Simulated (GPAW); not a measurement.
# MgS3 (Pmm2) in GPAW: reference runs

Aim: a first look at MgS3 with PBEsol, on the cell as given and on a disturbed one.

Program: GPAW 26.7.0. These are calculated values, not measurements. Logs are shortened: lines on timing, memory, paths and dates and some standing lists are left out, and cuts for length are marked. The log counts tension as positive stress, the text compression.

### 1 Starting point

Symmetry: Pmm2, No. 25, orthorhombic system. The conventional cell has a = 4.231 Å, b = 4.830 Å, c = 3.664 Å, α = 90.00°, β = 90.00°, γ = 90.00°. S (site symmetry mm2) has 2 S at 2.44 Å and 2 Mg at 2.69 Å as nearest neighbours. Around S (site symmetry mm2) lie 2 S at 2.25 Å and 2 Mg at 2.56 Å. S (site symmetry mm2) has 4 S at 2.25 to 2.44 Å as nearest neighbours. Around Mg (site symmetry mm2) lie 6 S at 2.56 to 2.91 Å.

The cell comes from a database or a generator and needn't be the stable form of this composition.

### 2 Single point, PBEsol

File run.py:

```python
from ase import Atoms
from ase.dft.bandgap import bandgap
from ase.io import write
from ase.units import GPa
from gpaw import GPAW, PW, setup_paths

setup_paths.insert(0, '.')

atoms = Atoms(['S', 'S', 'S', 'Mg'],
              cell=[[4.23063406, 0.0, 0.0],
                    [0.0, 4.83044563, 0.0],
                    [0.0, 0.0, 3.66443496]],
              scaled_positions=[[0.5, 0.5, 0.65472022],
                                [0.0, 0.0, 0.34525177],
                                [0.5, 0.0, 0.55686382],
                                [0.0, 0.5, 0.10983519]],
              pbc=True)

calc = GPAW(mode=PW(800),
            xc='PBEsol',
            kpts={'size': (6, 6, 7), 'gamma': True},
            occupations={'name': 'fermi-dirac', 'width': 0.05},
            nbands=26,
            convergence={'density': 1e-05, 'energy': 1e-05},
            maxiter=150,
            txt='gpaw.txt')
atoms.calc = calc
energy = atoms.get_potential_energy()
forces = atoms.get_forces()
stress = atoms.get_stress()
calc.write('gs.gpw')
write('result.traj', atoms)
print(f'Energy: {energy:.6f} eV')
print('Forces (eV/A):')
print(forces.round(4))
print('Stress (GPa):', (stress / GPa).round(3))
print('Fermi level:', round(calc.get_fermi_level(), 4), 'eV')
print(f'Gap: {bandgap(calc)[0]:.4f} eV, direct: {bandgap(calc, direct=True)[0]:.4f} eV')
```

Potentials or basis: PAW data sets generated in the run's folder for this functional, pw.

Run with:

```
> gpaw-setup -f PBEsol Mg S
> OMP_NUM_THREADS=1 python run.py
```

gpaw.txt:

```text
__  _  _
 | _ |_)|_||  |
 |__||  | ||/\| - 26.7.0

Input parameters:
  mode=PW(ecut=800.0),
  convergence={'density': 1e-05, 'energy': 1e-05},
  kpts=MonkhorstPack(size=(6, 6, 7), gamma=True),
  maxiter=150,
  nbands=26,
  occupations=Occupations(name='fermi-dirac', width=0.05),
  xc=XC(name='PBEsol')

Diagonalizing LCAO Hamiltonian
Converting LCAO to pw mode
    .---------.
   /|         |
  / |         |
 *  |  S      |
 |  |         |
 |  .-S-------.
 SMg         /
 |/         /
 *---------*

Atoms  # Å, Bohr magnetons
|   | symbol |        x |        y |        z |    initial magnetic moments |
|---|--------|----------|----------|----------|-----------------------------|
| 0 |      S | 2.115317 | 2.415223 | 2.399180 | ( 0.0000,  0.0000,  0.0000) |
| 1 |      S | 0.000000 | 0.000000 | 1.265153 | ( 0.0000,  0.0000,  0.0000) |
| 2 |      S | 2.115317 | 0.000000 | 2.040591 | ( 0.0000,  0.0000,  0.0000) |
| 3 |     Mg | 0.000000 | 2.415223 | 0.402484 | ( 0.0000,  0.0000,  0.0000) |

Unit cell  # Å
| periodic |        x |        y |        z |  lengths |    angles |
|----------|----------|----------|----------|----------|-----------|
|      yes | 4.230634 | 0.000000 | 0.000000 | 4.230634 | 90.000000 |
|      yes | 0.000000 | 4.830446 | 0.000000 | 4.830446 | 90.000000 |
|      yes | 0.000000 | 0.000000 | 3.664435 | 3.664435 | 90.000000 |

Number of symmetries: 4
Symmetry operations  # r_c * U_cc + t_c -> r_c
|   | kind |            matrix            |
|---|------|------------------------------|
| 0 |  E   |  1, 0, 0,  0, 1, 0,  0, 0, 1 |
| 1 |  σ   |  1, 0, 0,  0,-1, 0,  0, 0, 1 |
| 2 |  σ   | -1, 0, 0,  0, 1, 0,  0, 0, 1 |
| 3 |  C2  | -1, 0, 0,  0,-1, 0,  0, 0, 1 |

BZ-sampling:
  Number of BZ points: 252
  Number of IBZ points: 64

  Monkhorst-Pack size: [6, 6, 7]
  Monkhorst-Pack shift: [0.08333333333333333, 0.08333333333333333, 0.0]

K-points  # in reciprocal-cell coordinates
|     |                                coordinates |     weight |
|-----|--------------------------------------------|------------|
|   0 | (  0.00000000,   0.00000000,   0.00000000) | 0.00396825 |
|   1 | (  0.00000000,   0.00000000,   0.14285714) | 0.00793651 |
|   2 | (  0.00000000,   0.00000000,   0.28571429) | 0.00793651 |
|   3 | (  0.00000000,   0.00000000,   0.42857143) | 0.00793651 |
|   4 | (  0.00000000,   0.16666667,   0.00000000) | 0.00793651 |
|   5 | (  0.00000000,   0.16666667,   0.14285714) | 0.01587302 |
|   6 | (  0.00000000,   0.16666667,   0.28571429) | 0.01587302 |
|   7 | (  0.00000000,   0.16666667,   0.42857143) | 0.01587302 |
|   8 | (  0.00000000,   0.33333333,   0.00000000) | 0.00793651 |
|   9 | (  0.00000000,   0.33333333,   0.14285714) | 0.01587302 |
| ... |                                            |            |
|  63 | (  0.50000000,   0.50000000,   0.42857143) | 0.00793651 |

Plane wave coefficients: 3876
Cutoff: 800.0 eV

Spin-components: 1 (collinear spins)
Bands:           26
Projectors:      20
Spin-degeneracy: 2
Datatype:        complex128

Parallelization:
  kpt:    1
  domain: 1
  band:   1

Density:
  Valence electrons: 28.0
  Components: 1
  Grid points: [28 32 24]
  Charge: 0.0  # |e|

Potential:
  Grid points: [28 32 24]

species:
  S:
    name:    Sulfur
    Z:       16.0
    valence: 6
    core:    10
    charge:  0.0  # [|e|]
    compensation charges:
      type: gauss
      rc: 0.24  # [Å]
      lmax: 2
    cutoffs:
      filter: 1.77  # [Å]
      core: 1.66  # [Å]
    projectors
    | kind |    occ | energy [eV] | rcut [Å] |
    |------|--------|-------------|----------|
    |   3s |  2.000 |     -17.192 |    0.974 |
    |   3p |  4.000 |      -6.978 |    0.979 |
    |    s |        |      10.020 |    0.974 |
    |    p |        |      20.234 |    0.979 |
    |    d |        |       0.000 |    0.900 |

    Using partial waves for S as LCAO basis

  Mg:
    name:    Magnesium
    Z:       12.0
    valence: 10
    core:    2
    charge:  0.0  # [|e|]
    compensation charges:
      type: gauss
      rc: 0.33  # [Å]
      lmax: 2
    cutoffs:
      filter: 1.86  # [Å]
      core: 0.54  # [Å]
    projectors
    | kind |    occ | energy [eV] | rcut [Å] |
    |------|--------|-------------|----------|
    |   2s |  2.000 |     -79.588 |    1.090 |
    |   3s |  2.000 |      -4.679 |    1.090 |
    |   2p |  6.000 |     -46.550 |    1.085 |
    |   3p |  0.000 |      -1.306 |    1.085 |
    |    d |        |       0.000 |    1.037 |

    Using partial waves for Mg as LCAO basis

Reference energy: -37958.283321  # eV

eigensolver:
  PPCG
  Converge bands: occupied
  niter=2

density mixing:
  MSR1-Mixer
  Pratt-step length: 0.05
  Maximum mixing coefficient: 0.75
  Old densities: 10
  SVD Regularization: 0.005
  Good broyden scale: 1.0
  Trust region scale: 1.0
  Backstep threshold: 4.0
  History deletion threshold: 6.0
  Fourier metric: weight=20.0, sigma=0.015

occupation numbers:
  Fermi-Dirac:
    width: 0.0500  # eV

poisson solver:
  ecut: 6400.0  # eV

xc functional:
  name: PBEsol with 2 nearest neighbor stencil

convergence criteria:
- Maximum integral of absolute [dens]ity change: 1e-05 electrons / valence electron
- Maximum [total energy] change in last 3 cyles: 1e-05 eV / valence electron
- Maximum integral of absolute [eigenst]ate change: 4e-08 eV^2 / valence electron
maximum number of iterations: 150

SCF iterations
|iter     | |      energy | eigst |  dens |
|---------|-|-------------|-------|-------|
|iter:   1| |  -17.330486 | +0.14 |       |
|iter:   2| |  -17.296522 | -1.95 | -1.18 |
|iter:   3| |  -17.050940 | -1.91 | -1.21 |
|iter:   4| |  -17.046376 | -3.10 | -1.84 |
|iter:   5| |  -17.046144 | -4.07 | -2.35 |
|iter:   6| |  -17.046132c| -5.01 | -2.70 |
|iter:   7| |  -17.046144c| -6.16 | -3.25 |
|iter:   8| |  -17.046144c| -7.50c| -4.02 |
|iter:   9| |  -17.046144c| -7.68c| -4.61 |
|iter:  10| |  -17.046144c| -8.27c| -5.16c|

Converged in 10 steps
Energy contributions relative to reference atoms: (reference = -37958.283321)

Energy contributions:
  Kinetic:           9.834988
  Coulomb:          -8.666135
  Zero:              0.384956
  External:          0.000000
  Xc:              -18.599953
  Entropy:          -0.000000
  Spinorbit:         0.000000
  ----------------------------
  Free energy:     -17.046144
  Extrapolated:    -17.046144

dipole moment: (-19.662024, -31.083392, -3.111925)  # |e|*Ang

Fermi level: 6.282
Eigenvalues  # (at kpt = [0.000, 0.000, 0.000])
| band index |      eig [eV] | occ [0-2] |
|------------|---------------|-----------|
|          0 |       -70.224 |     2.000 |
|        ... |               |           |
|          6 |        -3.762 |     2.000 |
|          7 |        -1.445 |     2.000 |
|          8 |        -1.347 |     2.000 |
|          9 |         3.098 |     2.000 |
|         10 |         3.409 |     2.000 |
|         11 |         3.429 |     2.000 |
[... 8 lines left out ...]
|         20 |        13.910 |     0.000 |
|         21 |        14.595 |     0.000 |
|        ... |               |           |
|         25 |        16.247 |     0.000 |

No gap
No difference between direct/indirect transitions

Forces  # eV/Ang
|       x |       y |        z |
|---------|---------|----------|
| 0.00000 | 0.00000 | -0.00638 |  # S    0
| 0.00000 | 0.00000 |  0.02711 |  # S    1
| 0.00000 | 0.00000 |  0.03909 |  # S    2
| 0.00000 | 0.00000 | -0.05964 |  # Mg   3

Stress tensor  # eV/Ang^3
|        x |        y |        z |
|----------|----------|----------|
| 0.013690 | 0.000000 | 0.000000 |
| 0.000000 | 0.011605 | 0.000000 |
| 0.000000 | 0.000000 | 0.007567 |

# Writing to gs.gpw (mode='')
```

Run time: 100 s. Hardware: 1 thread of Arm Neoverse V1, shared host; peak memory 0.31 GiB.

Results:

* Free energy: -17.0461 eV
* Pressure: -1.8 GPa
* Largest force: 0.060 eV/Å
* Band gap on the k mesh: none (metal or under the smearing width)

Forces on the atoms (eV/Å):
```
S    0.000  0.000 -0.006
S    0.000  0.000  0.027
S    0.000  0.000  0.039
Mg   0.000  0.000 -0.060
```

Stress tensor (GPa, compression positive):
```
-2.19  0.00  0.00
 0.00 -1.86  0.00
 0.00  0.00 -1.21
```

### 3 Single point, PBEsol (atoms moved at random, drawn with an rms of 0.05 Å)

Edit run.py of step 2 so:

```diff
@@ -12,6 +12,6 @@
                     [0.0, 0.0, 3.66443496]],
-              scaled_positions=[[0.5, 0.5, 0.65472022],
-                                [0.0, 0.0, 0.34525177],
-                                [0.5, 0.0, 0.55686382],
-                                [0.0, 0.5, 0.10983519]],
+              scaled_positions=[[0.503014, 0.509959, 0.637868],
+                                [-0.004455, 0.01179, 0.347579],
+                                [0.499388, 0.000579, 0.559513],
+                                [-0.006367, 0.495846, 0.110305]],
               pbc=True)
```

Potentials or basis: PAW data sets generated in the run's folder for this functional, pw.

Run with:

```
> gpaw-setup -f PBEsol Mg S
> OMP_NUM_THREADS=1 python run.py
```

It took 3.2 min on 1 thread of Arm Neoverse V1, shared host; peak memory 0.47 GiB.

The run converged. Its results:

```yaml
Free_energy: -17.0163 eV
Pressure: -1.6 GPa
Largest_force: 0.553 eV/Å
Band_gap_on_the_k_mesh: none (metal or under the smearing width)
```

Forces on the atoms (eV/Å):
```
S   -0.100 -0.086  0.221
S    0.070 -0.548  0.010
S    0.011  0.284 -0.116
Mg   0.019  0.350 -0.115
```

Stress tensor (GPa, compression positive):
```
-2.29 -0.02  0.00
-0.02 -1.25 -0.29
 0.00 -0.29 -1.34
```

Levels at points of the mesh, in eV from the Fermi level:
```tsv
k point	band 11	band 12	band 13	band 14	band 15	band 16	band 17	band 18
(0.00, 0.00, 0.00)	-2.87	-2.85	-2.41	-0.79	0.75	3.32	3.67	4.12
(0.00, 0.50, 0.00)	-3.01	-2.58	-2.40	-1.45	-1.07	3.42	3.52	4.01
(0.50, 0.00, 0.00)	-3.81	-3.57	-1.78	0.98	1.23	3.37	3.67	3.79
(0.50, 0.50, 0.00)	-2.86	-1.89	-1.46	-1.28	0.88	1.01	3.48	3.52
```
